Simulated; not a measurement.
LaBi:

```xyz
2
Lattice="0.0000 3.2825 3.2825 3.2825 0.0000 3.2825 3.2825 3.2825 0.0000" Properties=species:S:1:pos:R:3 pbc="T T T"
Bi    3.2825    3.2825    3.2825
La    0.0000    0.0000    0.0000
```

Base run:

| Item | Value |
| --- | --- |
| Program | unnamed code |
| Functional | PBEsol |
| Potentials or basis | all-electron LAPW, non-relativistic |
| Cutoff | 162 eV (chosen from the basis error) |
| Basis error allowed | 0.001 eV/atom |
| k mesh | 7 × 7 × 7 |
| Occupations | fermi-dirac, width 0.05 eV |
| Spin | no spin polarisation |

Its results: pressure 3.3 GPa.

Problem. The run is repeated on the same cell with these changes: potentials or basis from all-electron LAPW, non-relativistic to all-electron PAW datasets made for the crystal. What comes out?

Solution. Pressure -0.1 GPa.

Caveats: relativity is left out, which matters for the heavier elements (some runs).

The runs don't all hold the same shells in valence.

Run times: of two timed runs behind this (PBEsol band structure; inputs of 2 atoms), the shorter took 8.8 s of wall time and the longer 12 s, on 2 threads of AMD EPYC 7R43 (Zen 3). The hosts were shared with other jobs. The program was a development build.
